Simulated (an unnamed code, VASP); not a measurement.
## Cu2O (Cuprite) in VASP and in the unnamed code

INCAR

```
SYSTEM = Cu2O
PREC     = Accurate       ! precision mode
ENCUT    = 520            ! plane-wave cutoff, eV
EDIFF    = 1E-7           ! SCF threshold, eV
ISMEAR   = -1             ! smearing method
SIGMA    = 0.05           ! smearing width, eV
LREAL    = .False.        ! projectors in reciprocal space
LASPH    = .True.         ! aspherical terms in the spheres
NELM     = 60             ! most SCF steps
ALGO     = Normal         ! electronic algorithm
ISIF     = 2              ! what is computed and relaxed
LWAVE    = .False.        ! write WAVECAR
LCHARG   = .False.        ! write CHGCAR
LMAXMIX  = 4              ! l up to which the mixer works
GGA      = PS             ! functional
NBANDS   = 37             ! bands
```

Contents of KPOINTS:

```
Automatic mesh
0
Gamma
  6 6 6
  0 0 0
```

File POSCAR:

```
Cu2O
1.0
    4.2600000000      0.0000000000      0.0000000000
    0.0000000000      4.2600000000      0.0000000000
    0.0000000000      0.0000000000      4.2600000000
Cu O
4 2
Direct
    0.7500000000      0.2500000000      0.7500000000
    0.7500000000      0.7500000000      0.2500000000
    0.2500000000      0.7500000000      0.7500000000
    0.2500000000      0.2500000000      0.2500000000
    0.5000000000      0.5000000000      0.5000000000
    0.0000000000      0.0000000000      0.0000000000
```

Contents of KPOINTS_OPT:

```
path GXMGRX,MR
10
line-mode
reciprocal
 0.0000000000  0.0000000000  0.0000000000  G
 0.0000000000  0.5000000000  0.0000000000  X

 0.0000000000  0.5000000000  0.0000000000  X
 0.5000000000  0.5000000000  0.0000000000  M

 0.5000000000  0.5000000000  0.0000000000  M
 0.0000000000  0.0000000000  0.0000000000  G

 0.0000000000  0.0000000000  0.0000000000  G
 0.5000000000  0.5000000000  0.5000000000  R

 0.5000000000  0.5000000000  0.5000000000  R
 0.0000000000  0.5000000000  0.0000000000  X

 0.5000000000  0.5000000000  0.0000000000  M
 0.5000000000  0.5000000000  0.5000000000  R
```

Contents of input.yaml:

```yaml
crystal:
  lattice:
    - [4.26, 0.0, 0.0]
    - [0.0, 4.26, 0.0]
    - [0.0, 0.0, 4.26]
  atoms:
    - { symbol: Cu, position: [0.75, 0.25, 0.75] }
    - { symbol: Cu, position: [0.75, 0.75, 0.25] }
    - { symbol: Cu, position: [0.25, 0.75, 0.75] }
    - { symbol: Cu, position: [0.25, 0.25, 0.25] }
    - { symbol: O, position: [0.5, 0.5, 0.5] }
    - { symbol: O, position: [0.0, 0.0, 0.0] }
hamiltonian:
  xc: pbesol
  pseudopotentials: { kind: paw }
kpoints:
  mp_grid: { grid: [6, 6, 6] }
  band_path:
    path:
      - [[0.0, 0.0, 0.0], [0.0, 0.5, 0.0], [0.5, 0.5, 0.0], [0.0, 0.0, 0.0], [0.5, 0.5, 0.5], [0.0, 0.5, 0.0]]
      - [[0.5, 0.5, 0.0], [0.5, 0.5, 0.5]]
    npoints: 14
scf:
  occupations: { method: fermi_dirac, width: 0.05 }
  n_extra_bands: 15
output:
  forces: true
  stress: true
  eigenvalues: true
  fatbands: false
```

Alike in both runs: task band structure; functional PBEsol; k mesh 6 × 6 × 6; occupations fermi-dirac, width 0.05 eV; no spin polarisation.

|  | VASP | unnamed code |
| --- | --- | --- |
| version | VASP 6.6.1 | unnamed code |
| potentials or method | VASP PAW PBE potentials, release 64 (Cu, O) | unnamed-code PAW |
| plane-wave cutoff (eV) | 520 | 420 |
| valence electrons in the cell | 56 | 88 |

```csv
,VASP,unnamed code,unnamed code less VASP
gap on the k mesh at the Fermi level (eV),0.50,0.50,-0.006
least direct gap on the mesh (eV),0.50,0.50,-0.006
gap along the band path (eV),0.50,0.50,-0.006
pressure (GPa),-2.5,-3.2,-0.78
```

The two sets of potentials don't hold the same shells in valence.

Caveats: the PAW data sets were made with another functional, which shifts forces and pressure a little (VASP); the pressure holds a Pulay correction of +0.4 GPa for the finite cutoff (unnamed code); the PAW data sets come from PBE, with cores solved anew for the run's functional, which leaves a small shift of forces and pressure (unnamed code). As with any semilocal functional, this PBEsol gap is likely too small.

Time and hardware:

|  | VASP | unnamed code |
| --- | --- | --- |
| wall time | not given | 15 s |
| run on | 1 core | 2 threads |
| processor | Intel Xeon Platinum 8559C (Emerald Rapids) | Intel Xeon at 2.5 GHz (Skylake/Cascade Lake) |
| launch command | `mpirun -np 1 vasp_std > vasp.out` | `dft run input.yaml --threads 2 --pin off --max-ram 5632MiB --backend cpu --events-out ev --progress --plain --runs-dir out` |

Each time is that of a single run on a shared host, so it is rough. A time includes anything else that the run computed. The unnamed code was a development build. These times show the scale of the cost.
